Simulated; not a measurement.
# Ru (001): what the settings of a slab run do

How much do vacuum, thickness, mesh, cutoff and the like matter for a slab of Ru (001)? Settings are changed run by run, sound or not.

Program: an electronic-structure code. Level of theory: DFT r2SCAN, scalar-relativistic, plane waves, PAW. These are calculated values, not measurements.

1 further run of the same task is left out (set aside as unsound or not needed). Runs told in other sessions of the task aren't counted.

## 1. The starting structure

Symmetry: P-6m2, No. 187, hexagonal system. The conventional cell has a = 2.702 Å, b = 2.702 Å, c = 27.798 Å, α = 90.00°, β = 90.00°, γ = 120.00°. Ru (site symmetry 3m) is surrounded by 9 Ru at 2.64 to 2.70 Å. Ru (site symmetry 3m) is surrounded by 12 Ru at 2.64 to 2.70 Å. Ru (site symmetry -6m2) has 12 Ru at 2.64 to 2.70 Å in its first shell of neighbours.

As a file:

```cif
data_structure
_symmetry_space_group_name_H-M 'P 1'
_symmetry_Int_Tables_number 1
_cell_length_a 2.7023
_cell_length_b 2.7023
_cell_length_c 27.7979
_cell_angle_alpha 90.000
_cell_angle_beta 90.000
_cell_angle_gamma 120.000
_cell_volume 175.80
loop_
_atom_site_label
_atom_site_type_symbol
_atom_site_fract_x
_atom_site_fract_y
_atom_site_fract_z
_atom_site_occupancy
Ru1 Ru 0.66667 0.33333 0.26980 1
Ru2 Ru 0.33333 0.66667 0.34654 1
Ru3 Ru 0.66667 0.33333 0.42327 1
Ru4 Ru 0.33333 0.66667 0.50000 1
Ru5 Ru 0.66667 0.33333 0.57673 1
Ru6 Ru 0.33333 0.66667 0.65346 1
Ru7 Ru 0.66667 0.33333 0.73020 1
```

It is a (001) slab, 12.8 Å thick as cut, with 15 Å of vacuum; its outer planes are Ru (top) and Ru (bottom), with the atoms at the bulk's places. The base run, made before with the input below, converged in 9 cycles: energy -41232.6239 eV, largest force 0.862 eV/Å, work function 5.10 eV.

Input file input.yaml:

```yaml
crystal:
  lattice:
    - [2.7023482493, 0.0, 0.0]
    - [-1.3511741246, 2.3403022337, 0.0]
    - [0.0, 0.0, 27.7978965643]
  atoms:
    - { symbol: Ru, position: [0.6666666667, 0.3333333333, 0.2698045869] }
    - { symbol: Ru, position: [0.3333333333, 0.6666666667, 0.3465363913] }
    - { symbol: Ru, position: [0.6666666667, 0.3333333333, 0.4232681956] }
    - { symbol: Ru, position: [0.3333333333, 0.6666666667, 0.5] }
    - { symbol: Ru, position: [0.6666666667, 0.3333333333, 0.5767318044] }
    - { symbol: Ru, position: [0.3333333333, 0.6666666667, 0.6534636087] }
    - { symbol: Ru, position: [0.6666666667, 0.3333333333, 0.7301954131] }
basis:
  ecutwfc: 500
kpoints:
  mp_grid: { grid: [15, 15, 1] }
hamiltonian:
  xc: r2scan
scf:
  occupations: { method: gaussian, width: 0.1 }
output:
  forces: true
  stress: true
  eigenvalues: true
  write_density: true
  write_potential: true
  elf: true
  volumetric_format: npy
efield:
  axis: 3
  dipole_correction: true
  ramp_width: 0.04
```

## 2. Setting: field of -0.3 V/Å along c

A dipole layer in the vacuum cancels the field that periodic copies would set up if the slab's two faces differ.

Changes to input.yaml since step 1:

```diff
@@ -21,2 +21,3 @@
   occupations: { method: gaussian, width: 0.1 }
+  max_iter: 57
 output:
@@ -25,6 +26,2 @@
   eigenvalues: true
-  write_density: true
-  write_potential: true
-  elf: true
-  volumetric_format: npy
 efield:
@@ -33 +30,2 @@
   ramp_width: 0.04
+  amplitude: -0.3
```

Command:

```bash
$ dft run input.yaml --threads 2 --pin off --max-ram 5120MiB --backend cpu --events-out ev --progress --plain --runs-dir out
```

The program printed (excerpt; [...] marks lines left out):

```text
[...]
SCF converged after 12 iterations
Free energy (F): -41232.669777 eV
[...]
E sigma→0 (E₀):  -41232.649890 eV
Entropy (-TS):   -0.039776 eV (-5.682 meV/atom)
Fermi energy:    10.345477 eV
Dipole field:    D = -0.177879 V/Å  (p = -0.172817 e·Å, saw-weighted, corrected)
Work function:   not extracted (applied field tilts the vacuum); planar V_es + V_field profile in the machine report
Levels:          The Fermi level and band energies are counted from a zero that moves with the ramp; work functions are not
[...]
--- Forces (eV/Å), atoms counted from 1 ---
  atom   1  Ru     0.00000000     0.00000000     0.86971265
  atom   2  Ru     0.00000000    -0.00000000    -0.76193465
  atom   3  Ru    -0.00000000     0.00000000    -0.23105976
  atom   4  Ru     0.00000000     0.00000000    -0.00403939
  atom   5  Ru     0.00000000     0.00000000     0.23999575
  atom   6  Ru     0.00000000    -0.00000000     0.73799568
  atom   7  Ru     0.00000000    -0.00000000    -0.85067516
[...]
--- Stress (GPa, compression-positive) ---
       -3.651584       0.000000       0.000000
        0.000000      -3.651584       0.000000
        0.000000       0.000000      -3.285642
  P = ⅓ Tr σ = -3.5296 GPa (-35.296 kbar)
--- Band table (eV; the first three rows and the last of 27) ---
[...]
```

Run time: 20 s. Hardware: 2 threads of Intel Xeon 6975P-C (Granite Rapids), shared host; peak memory 0.9 GiB.

## 3. Setting: mixing β = 0.02

Changes to input.yaml since step 2:

```diff
@@ -21,3 +21,4 @@
   occupations: { method: gaussian, width: 0.1 }
-  max_iter: 57
+  mixing: { beta: 0.02 }
+  max_iter: 78
 output:
@@ -30,2 +31 @@
   ramp_width: 0.04
-  amplitude: -0.3
```

Command:

```bash
$ dft run input.yaml --threads 2 --pin off --max-ram 5120MiB --backend cpu --events-out ev --progress --plain --runs-dir out
```

The program printed (excerpt; [...] marks lines left out):

```text
Warning: RAYON_NUM_THREADS=2 ignored (pool sized by the plan → 2); use --threads N
[...]
Pseudopotentials: kind: paw
Pseudopotential: Ru, paw, valence charge 16, recommended cutoff 500 eV (meta_gga), Ru.paw
Functional definition: r2SCAN
[...]
Crystal: 7 atoms, lattice volume = 175.803 Å³
Basis set: ecut = 500 eV, 4397 PW (Γ), exchange–correlation on 80×80×864 points (64 copies of the dense FFT grid, shifted against one another)
Bands: 68, of which v1, the nominal top of the filled ones, is band 56 counted from 1 (55 counted from 0)
Symmetry: 6 space group operations
k-points: 27 of 225 (time reversal used)
[...]
SCF iter   1: F=—  HF=-41232.622574 eV  |F-HF|=—  |Δ(HF+E_count)|=         —  Δρ=1.59e-2  dr2=5.58e0  dr2_τ=8.04e-2  ethr=1.77e-3  p=0.000 e·Å  D=2.29e-13 V/Å  ΔV_dip=-0.00 eV  dr2_dipole=3.50e-6  V_vac-E_F(+/−)=4.73/4.73 eV  ⟨swp⟩=7.7  Hψ=7534  notcnv=0  defer=5
[...]
E sigma→0 (E₀):  -41232.623939 eV
Entropy (-TS):   -0.039811 eV (-5.687 meV/atom)
Fermi energy:    10.349935 eV
Dipole field:    D = 0.000028 V/Å  (p = 0.000027 e·Å, saw-weighted, corrected)
Work function:   Φ+ = 5.0960 eV   Φ− = 5.0968 eV
Levels:          The Fermi level and band energies are counted from a zero that moves with the ramp; work functions are not
[...]
--- Forces (eV/Å), atoms counted from 1 ---
  atom   1  Ru     0.00000000    -0.00000000     0.86154079
  atom   2  Ru     0.00000000    -0.00000000    -0.74949896
  atom   3  Ru    -0.00000000     0.00000000    -0.23574324
  atom   4  Ru     0.00000000     0.00000000     0.00001541
  atom   5  Ru    -0.00000000     0.00000000     0.23572008
  atom   6  Ru     0.00000000     0.00000000     0.74951440
  atom   7  Ru     0.00000000    -0.00000000    -0.86154913
[...]
--- Stress (GPa, compression-positive) ---
       -3.674306       0.000000       0.000000
        0.000000      -3.674306      -0.000000
        0.000000       0.000000      -3.304427
  P = ⅓ Tr σ = -3.5510 GPa (-35.510 kbar)
--- Band table (eV; the first three rows and the last of 27) ---
[...]
```

It took 14 s on 2 threads of Intel Xeon 6975P-C (Granite Rapids), shared host; peak memory 0.87 GiB.

From the log: work function 5.10 eV.

## 4. Try: the slab 1 repeat of the bulk cell thicker

Input file input.yaml:

```yaml
crystal:
  lattice:
    - [2.7023482493, 0.0, 0.0]
    - [-1.3511741246, 2.3403022337, 0.0]
    - [0.0, 0.0, 32.0638620857]
  atoms:
    - { symbol: Ru, position: [0.6666666667, 0.3333333333, 0.2339081917] }
    - { symbol: Ru, position: [0.3333333333, 0.6666666667, 0.3004311438] }
    - { symbol: Ru, position: [0.6666666667, 0.3333333333, 0.3669540959] }
    - { symbol: Ru, position: [0.3333333333, 0.6666666667, 0.4334770479] }
    - { symbol: Ru, position: [0.6666666667, 0.3333333333, 0.5] }
    - { symbol: Ru, position: [0.3333333333, 0.6666666667, 0.5665229521] }
    - { symbol: Ru, position: [0.6666666667, 0.3333333333, 0.6330459041] }
    - { symbol: Ru, position: [0.3333333333, 0.6666666667, 0.6995688562] }
    - { symbol: Ru, position: [0.6666666667, 0.3333333333, 0.7660918083] }
basis:
  ecutwfc: 500
kpoints:
  mp_grid: { grid: [15, 15, 1] }
hamiltonian:
  xc: r2scan
scf:
  occupations: { method: gaussian, width: 0.1 }
output:
  forces: true
  stress: true
  eigenvalues: true
  write_density: true
  write_potential: true
  elf: true
  volumetric_format: npy
efield:
  axis: 3
  dipole_correction: true
  ramp_width: 0.04
```

Command:

```bash
$ dft run input.yaml --threads 2 --pin off --max-ram 5120MiB --backend cpu --events-out ev --progress --plain --runs-dir out
```

The program printed (excerpt; [...] marks lines left out):

```text
Warning: RAYON_NUM_THREADS=2 ignored (pool sized by the plan → 2); use --threads N
[...]
[... 3 set-up lines as earlier in the session ...]
[...]
Crystal: 9 atoms, lattice volume = 202.782 Å³
Basis set: ecut = 500 eV, 5061 PW (Γ), exchange–correlation on 80×80×960 points (64 copies of the dense FFT grid, shifted against one another)
Bands: 87, of which v1, the nominal top of the filled ones, is band 72 counted from 1 (71 counted from 0)
[... 1 set-up line as earlier in the session ...]
k-points: 27 of 225 (time reversal used)
[...]
SCF iter   1: F=—  HF=-53014.023715 eV  |F-HF|=—  |Δ(HF+E_count)|=         —  Δρ=1.65e-2  dr2=1.11e1  dr2_τ=1.02e-1  ethr=1.77e-3  p=0.000 e·Å  D=6.37e-13 V/Å  ΔV_dip=-0.00 eV  dr2_dipole=3.10e-6  V_vac-E_F(+/−)=4.69/4.69 eV  ⟨swp⟩=7.6  Hψ=9637  notcnv=0  defer=8
[...]
WARN: The output density's exchange-correlation potential varies sharply where the density is thin. Do not read a vacuum level from v_tot or v_xc, or from such a field of the output density. On a cell that repeats whose density bears no net charge and no dipole along the vacuum's axis use [...]
SCF converged after 10 iterations
Free energy (F): -53014.044447 eV
[...]
E sigma→0 (E₀):  -53014.017444 eV
Entropy (-TS):   -0.054005 eV (-6.001 meV/atom)
Fermi energy:    12.115246 eV
Dipole field:    D = 0.000006 V/Å  (p = 0.000006 e·Å, saw-weighted, corrected)
Work function:   Φ+ = 5.0842 eV   Φ− = 5.0844 eV
Levels:          The Fermi level and band energies are counted from a zero that moves with the ramp; work functions are not
[...]
--- Forces (eV/Å), atoms counted from 1 ---
  atom   1  Ru     0.00000000     0.00000000     0.83336109
  atom   2  Ru     0.00000000     0.00000000    -0.73915406
  atom   3  Ru    -0.00000000    -0.00000000    -0.21602851
  atom   4  Ru     0.00000000     0.00000000     0.13760409
  atom   5  Ru    -0.00000000    -0.00000000     0.00000021
  atom   6  Ru     0.00000000     0.00000000    -0.13760427
  atom   7  Ru    -0.00000000    -0.00000000     0.21602818
  atom   8  Ru     0.00000000     0.00000000     0.73915400
[...]
--- Stress (GPa, compression-positive) ---
       -3.195089      -0.000000       0.000000
        0.000000      -3.195089      -0.000000
        0.000000      -0.000000      -2.768514
  P = ⅓ Tr σ = -3.0529 GPa (-30.529 kbar)
--- Band table (eV; the first three rows and the last of 27) ---
[...]
```

It took 30 s on 2 threads of Intel Xeon 6975P-C (Granite Rapids), shared host; peak memory 1.1 GiB.

This gives work function 5.08 eV.

## 5. The same system, input altered

Changes to input.yaml since step 4:

```diff
@@ -23,10 +23,7 @@
   occupations: { method: gaussian, width: 0.1 }
+  max_iter: 2.5
 output:
   forces: true
+  eigenvalues: true
   stress: true
-  eigenvalues: true
-  write_density: true
-  write_potential: true
-  elf: true
-  volumetric_format: npy
 efield:
```

Command:

```bash
$ dft run input.yaml --threads 2 --pin off --max-ram 5120MiB --backend cpu --events-out ev --progress --plain --runs-dir out
```

The program printed:

```text
Error: YAML parse error: error: line 24 column 13: invalid u64
  --> <input>:24:13
   |
22 | scf:
23 |   occupations: { method: gaussian, width: 0.1 }
24 |   max_iter: 2.5
   |             ^ invalid u64
25 | output:
26 |   forces: true
   |
```

Run time: 0.02 s. Hardware: 2 threads of Intel Xeon 6975P-C (Granite Rapids), shared host; peak memory 0.027 GiB.

## 6. What went wrong

Nothing was computed: the input was turned down at the start. It says: «line 24 column 13: invalid u64»

Look at the input: scf.max_iter is 2.5. The parser can't turn the typed value into what the key holds.

What to do: delete scf.max_iter (the default then holds).

## 7. Try: total charge -1

Input file input.yaml:

```yaml
crystal:
  lattice:
    - [2.7023482493, 0.0, 0.0]
    - [-1.3511741246, 2.3403022337, 0.0]
    - [0.0, 0.0, 27.7978965643]
  atoms:
    - { symbol: Ru, position: [0.6666666667, 0.3333333333, 0.2698045869] }
    - { symbol: Ru, position: [0.3333333333, 0.6666666667, 0.3465363913] }
    - { symbol: Ru, position: [0.6666666667, 0.3333333333, 0.4232681956] }
    - { symbol: Ru, position: [0.3333333333, 0.6666666667, 0.5] }
    - { symbol: Ru, position: [0.6666666667, 0.3333333333, 0.5767318044] }
    - { symbol: Ru, position: [0.3333333333, 0.6666666667, 0.6534636087] }
    - { symbol: Ru, position: [0.6666666667, 0.3333333333, 0.7301954131] }
total_charge: -1
basis:
  ecutwfc: 500
kpoints:
  mp_grid: { grid: [15, 15, 1] }
hamiltonian:
  xc: r2scan
scf:
  occupations: { method: gaussian, width: 0.1 }
  max_iter: 91
output:
  forces: true
  stress: true
  eigenvalues: true
efield:
  axis: 3
  dipole_correction: true
  ramp_width: 0.04
```

Command:

```bash
$ dft run input.yaml --threads 2 --pin off --max-ram 5120MiB --backend cpu --events-out ev --progress --plain --runs-dir out
```

The program printed:

```text
Error: efield: with total_charge ≠ 0 without external_charges — the saw-weighted dipole of a charged cell depends on the ramp position (the isolated-slab reference a dipole correction restores does not exist for a charged slab), so the field energy is ill-defined under the jellium convention; neutralise the cell or drop the efield: block, which crystal.periodic lets a charged slab do
```

Wall time 0.02 s (2 threads of Intel Xeon 6975P-C (Granite Rapids), shared host); peak memory 0.038 GiB.

The input was turned down before any cycle.

(Part 1 of 2 ends here.)
